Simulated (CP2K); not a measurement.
# CuO (Tenorite) under changes of volume

One of the cells (10.135 Å³/atom); the others are scaled copies at fixed shape and fractional positions:

```
Cu O
1.0
     2.90048    0.00000    0.00000
     0.88113    2.76341    0.00000
    -0.68631   -0.50152    5.05787
Cu O
2 2
Direct
  0.50000 0.00000 0.50000
  0.00000 0.50000 0.00000
  0.41840 0.58160 0.75000
  0.58160 0.41840 0.25000
```

```yaml
Program: CP2K 2026.2
Functional: PBEsol
Potentials_or_basis: POTENTIAL_UZH Cu GTH-PBE-q11, O GTH-PBE-q6; TZVP-MOLOPT-PBE-GTH basis
Density_cutoff: 8163 eV
k_mesh: 10 × 10 × 5
Occupations: fermi-dirac, width 0.05 eV
Spin: no spin polarisation
```

| volume (Å³/atom) | energy over the lowest point (meV/atom) | pressure (GPa) | largest force (eV/Å) |
| --- | --- | --- | --- |
| 9.527 | 28.62 | 14.7 | 0.133 |
| 9.730 | ? | ? | ? |
| 9.932 | 3.95 | 5.2 | 0.286 |
| 10.135 | 0.00 | 1.2 | 0.355 |
| 10.338 | 0.68 | -2.4 | 0.422 |
| 10.540 | 5.84 | -5.6 | 0.481 |
| 10.743 | 14.82 | -8.5 | 0.536 |

What does the run at 9.730 Å³/atom give?

Energy over the lowest point 13.28 meV/atom; pressure 9.7 GPa; largest force 0.212 eV/Å.

Worked out: A Birch-Murnaghan fit of order 3 (a polynomial in V^(-2/3)) to the other rows has its minimum at 10.20 Å³/atom with B0 = V·E''(V) = 184 GPa and B' = 4.3 at fixed shape and positions, which overstates the stiffness. It gives 13.30 meV/atom at 9.730 Å³/atom, against the run's 13.28, and -dE/dV = 9.7 GPa, against 9.7.

Energies are extrapolated to zero smearing.

Caveats: the potentials were made for another functional, which shifts forces and pressure; the basis of atomic orbitals isn't converged, which shifts pressures, moduli and gaps; the run has no spin polarisation.

Cost: 7 timed runs behind this (PBEsol single point; inputs of 4 atoms) took 65 s to 2.1 min of wall time each (median 97 s), on 4 MPI ranks of Arm Neoverse V1. Launch command: `OMP_NUM_THREADS=1 mpirun -n 4 cp2k.psmp -i cuo_eos.inp -o cuo_eos.out`. The hosts were shared, so the times are rough.
